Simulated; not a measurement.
BN: energy above lowest point as volume scale varies

Free energy against uniform scaling of the volume at fixed shape and fractions; periodic cell, basis, potentials, k mesh and filling as listed. The results are calculated, by an electronic-structure code.

The cell before it is scaled or strained (space group Fmm2, No. 42):
```
CELL_PARAMETERS angstrom
0.00000 3.49530 2.16610
1.25160 0.00000 2.16610
1.25160 3.49530 0.00000
ATOMIC_POSITIONS crystal
B 0.00005 0.00005 0.99995
N 0.66667 0.66667 0.33333
```

Settings of every row: functional LDA; dispersion none; potentials all-electron LAPW; k mesh 8x8x8; k shift 0x0x0; occupations fixed; smearing width 0 eV; spin none.

Limits: a layered crystal: even scaling strains the bonds within the layers, so this curve is stiffer than the crystal under pressure; the cell comes from a prototype or a list of computed structures and needn't be the stable phase.

```
row  volume scale  V (Å³/atom)  energy above lowest point (meV/atom)
  1          0.94        8.908                                  13.9
  2          0.96        9.097                                   3.7
  3          0.98        9.287                                     0
  4             1        9.476                                   2.1
  5          1.02        9.666                                   9.5
  6          1.04        9.855                                     ?
  7          1.06       10.045                                  38.5
```

Question: what energy above lowest point should row 6 give?

Worked fit of energy above lowest point. Take u = (V_r/V)^(2/3) − 1 with V_r = 9.3815 Å³ an atom, which is twice the finite (Eulerian) strain; such expansions in the strain, on which the Birch-Murnaghan equation of state is built, carry the rest volume and the bulk modulus. The shown rows have u = 0.03513, 0.02074, 0.00677, -0.00666, -0.01972, -0.04453. Least squares give energy above lowest point = 0.32 − 161.4 × u + 15616 × u² meV/atom; a straight line predicts inner rows, each left out in turn, worse (root mean square 9.8 against 0.071 meV/atom). The rows lie off it by 0.0, 0.0, 0.1, 0.0, -0.1, 0.0. Its lowest point lies at u = 0.0052, or V = 9.309 Å³ an atom, and the curvature there gives the bulk modulus at fixed shape and fractions, B = (4/9)(1 + u)² E″(u)/V = 241 GPa. Letting shape and atoms relax would as a rule lower it, by much in layered, chain or molecular crystals. The withheld row has u = -0.03229, so the fit gives 0.32 − 161.4 × (-0.03229) + 15616 × (-0.03229)² = 21.8 meV/atom.

The calculation gave 21.8 meV/atom. The fit meets it to the printed digit.

Cost: 6 timed runs behind this (inputs of 2 atoms) took 16 to 18 s of wall time each (median 17 s), on one thread of Arm Neoverse V2. The hosts were shared with other jobs. The program was a development build.
